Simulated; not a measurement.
The system is SiF4.

```
CELL_PARAMETERS angstrom
-2.67526 2.67036 2.71876
2.70237 -2.65545 2.73097
2.67801 2.65820 -2.70385
ATOMIC_POSITIONS crystal
Si 0.01900 0.00634 0.97946
F 0.32750 0.34149 0.32796
F 0.64654 0.99518 0.99543
F 0.99511 0.94608 0.63028
F 0.01185 0.71091 0.06687
```

Base run:

* Program: an electronic-structure code
* Functional: LDA
* Potentials or basis: built-in PAW
* Cutoff: 420 eV (not typed: the program's choice for these potentials)
* k mesh: 7 × 7 × 7
* Occupations: fermi-dirac, width 0.05 eV
* Spin: no spin polarisation

Its results: band gap on the k mesh 6.51 eV, indirect (least direct gap 6.75 eV); pressure -3.1 GPa; largest force 5.627 eV/Å.

Task: The run is repeated on the same cell with these changes: functional from LDA to r2SCAN; cutoff from 420 eV (not typed: the program's choice for these potentials) to 500 eV (not typed: the program's choice for these potentials). What comes out?

Result: Band gap on the k mesh 7.66 eV, indirect (least direct gap 7.89 eV); pressure -1.9 GPa; largest force 5.830 eV/Å.

r2SCAN gives the wider gap, since meta-GGAs in the generalised Kohn-Sham scheme recover part of the derivative discontinuity.

Caveats: the PAW data sets come from PBE, with cores solved anew for the run's functional, which leaves a small shift of forces and pressure; forces of over 1 eV/Å show positions far from the minimum, so gaps and moduli don't describe the material at rest.

Wall times with 5 atoms in the input: LDA band structure, 41 s; r2SCAN band structure, 57 s. They ran on 2 threads of Arm Neoverse V1. Launch command: `dft run input.yaml --threads 2 --pin off --max-ram 5632MiB --backend cpu --events-out ev --progress --plain --runs-dir out`. This isn't a like-for-like benchmark. The hosts were shared, and the program was a development build.
